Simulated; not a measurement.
PbCN2 (Pnma) from a database structure, relaxed with r2SCAN+rVV10. The symmetry is Pnma (No. 62, orthorhombic); conventional cell a = 5.534 Å, b = 3.830 Å, c = 11.722 Å, 15.53 Å³ an atom. Around Pb lie 5 N at 2.35–2.63 Å; around C lie 2 N at 1.22–1.24 Å; around N lie 1 C at 1.24 Å and 3 Pb at 2.35–2.63 Å; around N lie 1 C at 1.22 Å and 2 Pb at 2.57 Å.

```cif
data_structure
_symmetry_space_group_name_H-M 'Pnma'
_symmetry_Int_Tables_number 62
_cell_length_a 5.5337
_cell_length_b 3.8301
_cell_length_c 11.7220
_cell_angle_alpha 90.000
_cell_angle_beta 90.000
_cell_angle_gamma 90.000
_cell_volume 248.44
loop_
_atom_site_label
_atom_site_type_symbol
_atom_site_symmetry_multiplicity
_atom_site_Wyckoff_symbol
_atom_site_fract_x
_atom_site_fract_y
_atom_site_fract_z
_atom_site_occupancy
Pb1 Pb 4 c 0.89020 0.25000 0.13770 1
C1 C 4 c 0.61852 0.25000 0.90047 1
N1 N 4 c 0.67248 0.75000 0.43929 1
N2 N 4 c 0.08115 0.75000 0.35733 1
```

The questions ask for values computed with a plane-wave code on this geometry. No magnetic order and no zero-point or thermal motion.

**Question.** Is there a gap with r2SCAN, and of what kind?

**Answer.** The r2SCAN gap is indirect, 2.02 eV (Γ–X (0.46 of the way from Γ) to U), below the direct gap of 2.32 eV at U.

**Question.** How does the gap change from r2SCAN to PBE+SOC (6×6×2)?

**Answer.** The PBE+SOC gap is indirect, 1.60 eV (Γ–X (0.46 of the way from Γ) to U), below the direct gap of 1.89 eV at U. The gap differs by -0.42 eV from r2SCAN's.

**Question.** How does the gap change from r2SCAN to HSE06 (4×4×2)?

**Answer.** HSE06 gives an indirect gap of 2.51 eV, from Γ–X (0.46 of the way from Γ) to U; the least direct gap is 2.87 eV at U. The gap differs by +0.49 eV from r2SCAN's.

**Question.** What does PBE0 give for the gap (4×4×2 mesh)?

**Answer.** The PBE0 gap is indirect, 3.19 eV (Γ–X (0.46 of the way from Γ) to U), below the direct gap of 3.57 eV at U. The gap differs by +1.17 eV from r2SCAN's.

**Question.** What are ε∞ and the Born charges with r2SCAN?

**Answer.** The electronic dielectric tensor ε∞ is 7.78, 4.53 and 4.94 along x, y and z. Born charges, averaged over directions: Pb +3.57, C +1.87, N -2.82 to -2.61 e. The program notes that the ground state's band table doesn't vouch for all the bands that the response reads.

**Question.** What do these levels agree on?

**Answer.** All these functionals give a gap of the same kind, indirect.

Only the levels marked +SOC include spin-orbit coupling.

Where an edge lies off the special points, it is a point of the mesh or the k point where a search put PBE's edge or least direct gap, reused for the other functionals, whose own edges may lie a little apart.

The meshes of the hybrids are coarse, so their gaps aren't converged to the digits shown.

PBE's own run along the path (1.73 eV) came before the search for the edges and missed one, so it isn't listed.

Timing: 8 timed runs behind this (inputs of 16 atoms) took 18 s to 5.2 min of wall time each (median 47 s), on one NVIDIA H100 GPU, with one thread of AMD EPYC 7R13 (Zen 3). Of these: r2SCAN single point, 33 s; PBE band structure, 41 s; r2SCAN+rVV10 relaxation, 52 s; PBE0 single point, 3.1 min; HSE06 single point, 5.2 min. The times give a sense of scale, and aren't a controlled comparison. The hosts were shared with other jobs. The program was a development build.
